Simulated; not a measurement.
# Run on GdTl (Pm-3m) — free moments from the typed start

Method: DFT, PBE, PAW with the program's default frozen-core files, scalar-relativistic.

Command: `dft run input.yaml --threads 1 --pin off --max-ram 3072MiB --backend cpu --events-out ev --progress --plain --runs-dir out`

```yaml
crystal:
  lattice:
    - [3.81356485, 0.0, 0.0]
    - [0.0, 3.81356485, 0.0]
    - [0.0, 0.0, 3.81356485]
  atoms:
    - { symbol: Gd, position: [0.0, 0.0, 0.0], spin: 7.0 }
    - { symbol: Tl, position: [0.5, 0.5, 0.5] }
magnetization:
  spin_polarized: true
kpoints:
  mp_grid: { grid: [8, 8, 8] }
scf:
  occupations: { method: fermi_dirac, width: 0.08 }
hamiltonian:
  xc: pbe
  pseudopotentials: { kind: paw }
output:
  forces: true
  stress: true
  eigenvalues: true
  populations: true
  write_density: true
  write_potential: true
  elf: true
  volumetric_format: npy
```

The program prints:

```
Gd: projections on atomic orbitals take those of the free atom [Kr 4d10] 4f7 5s2 5p6 5d1 6s2, of charge +0.00 (hamiltonian.pseudopotentials.projection_atoms); the dataset's partial waves leave at most 2.5e-4 of an orbital's norm unspanned inside its sphere
Engine: dft
Pseudopotentials: kind: paw
Pseudopotential: Gd, paw, valence charge 18, recommended cutoff 420 eV (normal), Gd.paw
Pseudopotential: Tl, paw, valence charge 13, recommended cutoff 420 eV (normal), Tl.paw
Functional definition: PBE
  parameter kappa = 0.804
  parameter beta = 0.06672455060314922
  exchange = pbe_x(kappa = kappa, mu = beta*pi^2/3)
  correlation = pbe_c(beta = beta)
Crystal: 2 atoms, lattice volume = 55.462 Å³
Basis set: ecut = 420 eV, 1045 PW (Γ), exchange–correlation on 54×54×54 points (8 copies of the dense FFT grid, shifted against one another)
Bands: 23, of which v1, the nominal top of the filled ones, is band 16 counted from 1 (15 counted from 0)
Symmetry: 48 space group operations
Space group: Pm-3m (ITA 221), of the structure as read, at distance tolerance 3.8e-5 Å
Magnetic group: BNS 221.92 (UNI 1594), of the structure as read, at distance tolerance 3.8e-5 Å
k-points: 35 of 512
Non-local potential: Gd, projectors of the file, l = 0: 3, l = 1: 2, l = 2: 2, l = 3: 3
Non-local potential: Tl, projectors of the file, l = 0: 2, l = 1: 2, l = 2: 2, l = 3: 1
PAW form: soft (Blöchl's): semilocal exchange-correlation on the pseudo side does not see the compensation charge
PAW one-centre angular grid: Gd, 590 points (default); XC on 64 Gauss nodes
PAW one-centre angular grid: Tl, 590 points (default); XC on 64 Gauss nodes
Initial density: superposition of atomic densities (chi_scale 0.1, normalization cell)
Starting moments: Σ|m| = 7 μB on 1 of 2 sites
Initial wavefunctions: pseudopotential atomic-orbital guess
Functional: x = pbe(κ = 0.804, μ = 0.2195149727645171), c = pbe(β = 0.06672455060314922)
iter 1 solved again at ethr=1.35e-3 eV; its pass at ethr=3.10e-3 eV (dr2=4.19e-1 eV) is discarded
SCF iter   1: F=—  HF=-20777.159369 eV  |F-HF|=—  |Δ(HF+E_count)|=         —  Δρ=2.20e-2 (↑1.27e-2 ↓2.20e-2)  dr2=4.19e-1  dr2_m=7.80e-2  M=7.092 μB ∫|m|=7.118 μB  β_m=0.30  ethr=1.35e-3  ⟨swp⟩=1.0  Hψ=9108  notcnv=0
Mixer restart at iter 1: flushing history
preconditioner: auto → Kerker (q_TF=auto, 2.476 Å⁻¹)  [metal: Δε(μ)=0.024 eV  Ē_g=11.399 eV  σ=0.080 eV  W_gap=0.07  n_scr=18 (ndim 8)  ℏωp=26.9 eV  f_vac=0.000  D(μ)=2.74/eV (n_scr^D=26)]
spin=Collinear: Kerker preconditioning applied to the charge; magnetization (m = ρ↑ − ρ↓) channel mixes plain (no charge-response kernel on spin).
SCF iter   2: F=—  HF=-20777.127397 eV  |F-HF|=—  |Δ(HF+E_count)|=   3.20e-2  Δρ=1.80e-2 (↑9.11e-3 ↓1.80e-2)  dr2=2.44e-1  dr2_m=5.26e-2  M=7.109 μB ∫|m|=7.142 μB  β_m=0.65  ethr=1.35e-3  ⟨swp⟩=1.0  Hψ=1610  notcnv=0
SCF iter   3: F=—  HF=-20777.168009 eV  |F-HF|=—  |Δ(HF+E_count)|=   4.06e-2  Δρ=4.64e-3 (↑2.51e-3 ↓4.64e-3)  dr2=1.72e-2  dr2_m=4.24e-3  M=7.188 μB ∫|m|=7.251 μB  β_m=0.82  ethr=7.86e-4  ⟨swp⟩=2.4  Hψ=3374  notcnv=0
SCF iter   4: F=—  HF=-20777.174367 eV  |F-HF|=—  |Δ(HF+E_count)|=   6.36e-3  Δρ=1.75e-3 (↑1.75e-3 ↓1.65e-3)  dr2=6.99e-3  dr2_m=1.01e-4  M=7.235 μB ∫|m|=7.309 μB  β_m=0.66  ethr=5.56e-5  ⟨swp⟩=2.3  Hψ=3086  notcnv=0
SCF iter   5: F=—  HF=-20777.170950 eV  |F-HF|=—  |Δ(HF+E_count)|=   3.42e-3  Δρ=6.86e-4 (↑5.64e-4 ↓6.86e-4)  dr2=5.27e-4  dr2_m=4.69e-5  M=7.237 μB ∫|m|=7.310 μB  β_m=0.83  ethr=2.25e-5  ⟨swp⟩=2.0  Hψ=3086  notcnv=0
SCF iter   6: F=—  HF=-20777.171351 eV  |F-HF|=—  |Δ(HF+E_count)|=   4.01e-4  Δρ=1.63e-4 (↑1.63e-4 ↓1.49e-4)  dr2=3.68e-5  dr2_m=1.30e-6  M=7.243 μB ∫|m|=7.316 μB  β_m=0.91  ethr=1.70e-6  ⟨swp⟩=2.0  Hψ=2997  notcnv=0
SCF iter   7: F=—  HF=-20777.171336 eV  |F-HF|=—  |Δ(HF+E_count)|=   1.47e-5  Δρ=6.03e-5 (↑4.95e-5 ↓6.03e-5)  dr2=6.57e-6  dr2_m=2.25e-7  M=7.243 μB ∫|m|=7.317 μB  β_m=0.96  ethr=1.19e-7  ⟨swp⟩=2.0  Hψ=2349  notcnv=0
SCF iter   8: F=—  HF=-20777.171338 eV  |F-HF|=—  |Δ(HF+E_count)|=   1.47e-6  Δρ=2.08e-5 (↑1.36e-5 ↓2.08e-5)  dr2=6.57e-7  dr2_m=1.47e-8  M=7.243 μB ∫|m|=7.316 μB  β_m=0.98  ethr=2.12e-8  ⟨swp⟩=2.0  Hψ=2726  notcnv=0
SCF iter   9: F=—  HF=-20777.171338 eV  |F-HF|=—  |Δ(HF+E_count)|=   1.24e-7  Δρ=3.62e-6 (↑2.38e-6 ↓3.62e-6)  dr2=2.23e-8  dr2_m=1.15e-9  M=7.243 μB ∫|m|=7.316 μB  β_m=0.99  ethr=2.12e-9  ⟨swp⟩=2.0  Hψ=2795  notcnv=0
SCF iter  10: F=-20777.171338 eV  HF=-20777.171338 eV  |F-HF|=2.72e-9  |Δ(HF+E_count)|=   1.58e-8  Δρ=3.16e-6 (↑8.92e-7 ↓3.16e-6)  dr2=4.91e-9  dr2_m=1.46e-9  M=7.243 μB ∫|m|=7.316 μB  ethr=7.19e-11  ⟨swp⟩=6.0  Hψ=10021  notcnv=0
SCF 1 converged in 10 iterations: F = -20777.171338 eV  dr2 = 4.91e-9
  greatest PAW one-centre occupation: 0.999 electrons in one spin orbital (limit 2), on the Gd atom at site 0 (counted from 0), in its partial waves of l = 0
the search or the solves at the SCF's close seem to have found levels that the self-consistency loop had missed (the run counts 1). By its estimate they hold under 1e-12 electrons; where the run keeps them, the occupations were computed again with them
SCF converged after 10 iterations
Magnetization: 7.2430 μB (19.1215 up, 11.8785 down)
Absolute magnetization: 7.3164 μB (∫|ρ↑−ρ↓|, with the PAW one-centre terms)
Spin contamination: 0.0492 ħ² per cell (⟨S²⟩ above its minimum at these occupations)
Per-site moments (μB) at R_I (Å): [(7.067231039158601, 1.3623406661202495), (-0.025210448956449947, 1.3623406661202495)]
Free energy (F): -20777.171338 eV
Harris-Foulkes:  -20777.171338 eV  (|F-HF|=2.72e-9)
Internal energy: -20777.125462 eV  (E = F + TS)
E sigma→0 (E₀):  -20777.148400 eV
Entropy (-TS):   -0.045876 eV (-22.938 meV/atom)
Fermi energy:    13.193222 eV
--- Per-component energies (eV) ---
  E_band       = 23.241340
  E_kinetic    = 736.588763
  E_local      = -2840.591613  (includes V_loc(G=0)·N_el)
  E_nonlocal   = 609.999150
  E_hartree    = 1146.860212
  E_xc         = -463.114077
  E_vxc        = -394.358388  (∫ρ·V_xc dr)
  E_paw        = -16617.466360  (= ΣΔE_a)
  E_vpaw       = -382.113140  (= ΣTr[D̂ρ^β])
  E_aug_tail   = 0.000034  (compensation charges beyond the density's cutoff)
  E_ewald      = -3349.401571
  E_smearing   = -0.045876  (= −TS)
  E_closure    = -0.000000  (closes the sum)
  Σ components = -20777.171338   (vs F -20777.171338, Δ=0.00e0)
--- Forces (eV/Å), atoms counted from 1 ---
  atom   1  Gd    -0.00000000     0.00000000    -0.00000000
  atom   2  Tl     0.00000000    -0.00000000     0.00000000
  max |Σ_I F_I| component: 3.13e-29 eV/Å
--- Stress (GPa, compression-positive) ---
        1.582578      -0.000000       0.000000
       -0.000000       1.582578      -0.000000
        0.000000       0.000000       1.582578
  P = ⅓ Tr σ = 1.5826 GPa (15.826 kbar)
--- Band table (eV; the first three rows and the last of 70) ---
  k-point 0 ↑: bands = ["-32.1909", "-9.5720", "-9.5720", "-9.5720", "1.4640", "1.4640", "1.6739", "1.6739", "1.6739", "4.2740", "8.5136", "8.5136", "8.5136", "8.5207", "8.5207", "8.5207", "8.5898", "12.6173", "12.6173", "16.3542", "16.3542", "16.3542", "16.6040"]
  k-point 1 ↑: bands = ["-32.1893", "-9.6099", "-9.5695", "-9.5695", "1.4694", "1.5014", "1.6674", "1.6674", "1.6762", "4.4730", "8.5041", "8.5181", "8.5181", "8.5197", "8.5249", "8.5249", "8.5908", "12.4433", "12.6378", "15.3079", "15.3079", "15.4100", "16.5896"]
  k-point 2 ↑: bands = ["-32.1856", "-9.7000", "-9.5636", "-9.5636", "1.4826", "1.5911", "1.6519", "1.6519", "1.6816", "5.0415", "8.4851", "8.5173", "8.5257", "8.5257", "8.5392", "8.5392", "8.5932", "11.3507", "12.6890", "14.3877", "14.3877", "15.4159", "16.5550"]
  k-point 34 ↓: bands = ["-29.0519", "-7.4832", "-7.4832", "-7.4832", "1.5832", "1.5832", "1.5832", "1.8742", "1.8742", "8.6084", "10.8429", "10.8429", "10.8429", "13.6432", "13.6432", "13.6432", "13.7269", "13.7269", "13.7269", "13.8363", "18.4100", "18.4100", "18.4100"]
--- Löwdin populations: 2 sites ---
  site symbol       q [e]    m [muB]
     0     Gd     17.5251     7.3021
     1     Tl     13.4410    -0.0593
  spilling = 0.001091 (of n_electrons = 31.000000)
```

populations.tsv:

```
# site	symbol	l	j	q_up	q_dn
# orbitals = lowdin
# n_electrons = 31.000000
# spilling = 0.001091
# projection_atom_Gd: [Kr 4d10] 4f7 5s2 5p6 5d1 6s2
0	Gd	0_5S	-	0.973400	0.977225
0	Gd	0_6S	-	0.209232	0.182344
0	Gd	1_5P	-	2.985178	2.975610
0	Gd	2_5D	-	1.251546	0.785308
0	Gd	3_4F	-	6.994255	0.191045
1	Tl	0_6S	-	0.669809	0.691738
1	Tl	1_6P	-	1.053765	1.095285
1	Tl	2_5D	-	4.967296	4.963130
```

Site moments (μB): Gd1 7.07, Tl2 -0.03. Cell moment 7.24 μB.

The magnetic group in the log treats spin as a scalar label, without spin–orbit coupling.

Without U a semilocal functional puts the f levels too near the Fermi level, which can change moments and the order of magnetic states; site and cell moments are spin moments. Spin–orbit coupling is left out although heavy atoms are present. With open f shells a run can end in a state that isn't the lowest. The magnetic state is the one that this cell and start allow. It needn't be the compound's measured order, which may need a larger cell or be absent.

It took 7.9 s on 1 thread of Arm Neoverse V2, on a shared host, peak memory 0.41 GiB.
